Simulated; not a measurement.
**SrCd₂As₂ as a strained film**

Theory: DFT PBE, scalar-relativistic, plane waves, PAW. Settings: 420 eV cutoff, 9×9×6 k-mesh, Gaussian smearing of 0.01 eV, no spin polarisation.

The relaxed crystal:

```yaml
crystal:
  lattice:
    - [4.51551, 0.00000, 0.00000]
    - [-2.25776, 3.91055, 0.00000]
    - [0.00000, 0.00000, 7.48700]
  atoms:
    - { symbol: Sr, position: [0.00000, 0.00000, 0.00000] }
    - { symbol: Cd, position: [0.33333, 0.66667, 0.63255] }
    - { symbol: Cd, position: [0.66667, 0.33333, 0.36745] }
    - { symbol: As, position: [0.66667, 0.33333, 0.75026] }
    - { symbol: As, position: [0.33333, 0.66667, 0.24974] }
```

The a-b plane is strained alike in both directions, as on a substrate, while c and the atoms relax within the symmetry that the strain leaves. Stress is positive in compression; energies are free energies at the smearing used, per atom.

| strain (%) | c (Å) | σ in plane (GPa) | ΔE (meV/atom) |
| --- | --- | --- | --- |
| -4.5 | 7.7184 | 5.76 | 39.85 |
| -3.0 | 7.6373 | 3.62 | 17.05 |
| -1.5 | 7.5598 | 1.69 | 4.10 |
| +0.0 | 7.4870 | -0.01 | 0.00 |
| +1.5 | 7.4090 | -1.47 | 3.74 |
| +3.0 | 7.3376 | -2.72 | 14.29 |
| +4.5 | 7.2592 | -3.71 | 30.52 |

Q: Get the biaxial modulus twice, from the stresses and from the energies of the innermost pair.

A: From stress: M = −Δσ/Δε = (1.69 − (-1.47)) / 0.030 = 105 GPa. Two in-plane directions each store σε/2, so the energy density is Mε²: M = (mean ΔE)/(V ε²) = 3.92 meV / (26.441 Å³ × 0.015²) × 0.16022 GPa Å³/meV = 106 GPa. The two agree.

Q: How well does Mε², with M from the stresses, predict the outermost points?

A: 35.2 meV predicted against 39.8 computed at -4.5 %; 35.2 meV predicted against 30.5 computed at +4.5 %. Compression costs more than stretching, the usual sign of bonds that stiffen as they shorten.

Q: How does c respond, and up to what thickness can a film with 1 % or 2 % misfit stay coherent on a thick substrate?

A: c answers with ε_c = −0.67 ε. In an isotropic solid that ratio is 2ν/(1 − ν), so ν = r/(2 + r) = 0.25. A film of thickness h stores Mε²h per area, 10.5 mJ/m² per nm at 1 %. The Matthews–Blakeslee balance for pure edge misfit dislocations, h = b/(8πf(1 + ν)) × (ln(h/b) + 1), with b taken as the in-plane vector a = 4.52 Å, solved by iteration, gives 4.8 nm at f = 1 % and 1.6 nm at 2 %. This is an isotropic estimate in which the moduli cancel; the real Burgers vector, glide system, anisotropy and slow kinetics can shift it by a factor of a few, mostly upward.

Cost: 12 of the runs behind this (inputs of 5 atoms) needed 11 to 47 s of wall time each (median 27 s), on one thread (processor not recorded). For example: PBE single point, 11 s; PBE cell relaxation (6 runs), 35 to 47 s each. Each time covers all that its run computed. The program was a development build.
